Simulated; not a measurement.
# SrH2O2: 17O NMR of the central transition

Cell: a computed structure from the Materials Project (it need not be an observed phase), atoms as given.

Space group Pnma (No. 62); a = 9.8384, b = 3.9130, c = 6.0106 Å.

| site | Wyckoff | site symmetry | x | y | z |
| --- | --- | --- | --- | --- | --- |
| Sr | 4c | .m. | 0.3405 | 0.7500 | 0.6024 |
| H5 | 4c | .m. | 0.0265 | 0.7500 | 0.3713 |
| H9 | 4c | .m. | 0.4079 | 0.2500 | 0.1849 |
| O13 | 4c | .m. | 0.6248 | 0.7500 | 0.1269 |
| O17 | 4c | .m. | 0.3937 | 0.2500 | 0.3457 |

One atom of each set is listed.

The numbers come from a DFT calculation (PBE, plane waves and PAW, scalar-relativistic, 420 eV cutoff, Γ-centred 2×5×4 k-points, Fermi–Dirac smearing 0.02 eV).

17O has I = 5/2 and Q = -25.58 mb (Pyykkö 2018); at 21.1 T its Larmor frequency is ν₀ = 121.8 MHz. Only the quadrupole interaction is simulated: positions count from each site's isotropic chemical shift, and J coupling is left out, as are shift anisotropy and dipolar coupling, which fast spinning averages.

Problem. Give C_Q, η, the quadrupolar product P_Q = |C_Q|(1 + η²/3)^½, the second-order isotropic shift and the breadth of the pattern (fast magic-angle spinning) for each O site.

Solution. 

| site | first shell | C_Q (MHz) | η | P_Q (MHz) | δ_QIS (ppm) | breadth (kHz) |
| --- | --- | --- | --- | --- | --- | --- |
| O13 | 1 H at 0.97 Å; also 1 H at 1.90 Å, 3 Sr at 2.53–2.57 Å | -8.09 | 0.08 | 8.10 | -26.5 | 7.08 |
| O17 | 1 H at 0.98 Å; also 4 Sr at 2.55–2.73 Å | -6.88 | 0.03 | 6.89 | -19.2 | 5.05 |

δ_QIS = −(ν_Q²/30ν₀²)[I(I+1) − 3/4](1 + η²/3) × 10⁶ ppm with ν_Q = 3|C_Q|/[2I(2I−1)]; it falls as 1/B₀² in ppm, and the breadth as 1/B₀ in kHz.

At O13 and O17 V_zz points along its bond to H (within 1°) in each case.

The largest force is 0.3 eV/Å, so the atoms aren't at the calculated equilibrium and relaxing them would move these values.

Run time: the run behind this (20 atoms in its input) took 10 s on one thread of AMD EPYC 9R45 (Zen 5). The command was `dft run input.yaml --threads 1 --pin off --max-ram 2560MiB --backend cpu --events-out ev --progress --plain --runs-dir out`. The host was shared, so the time is rough. The program was a development build.
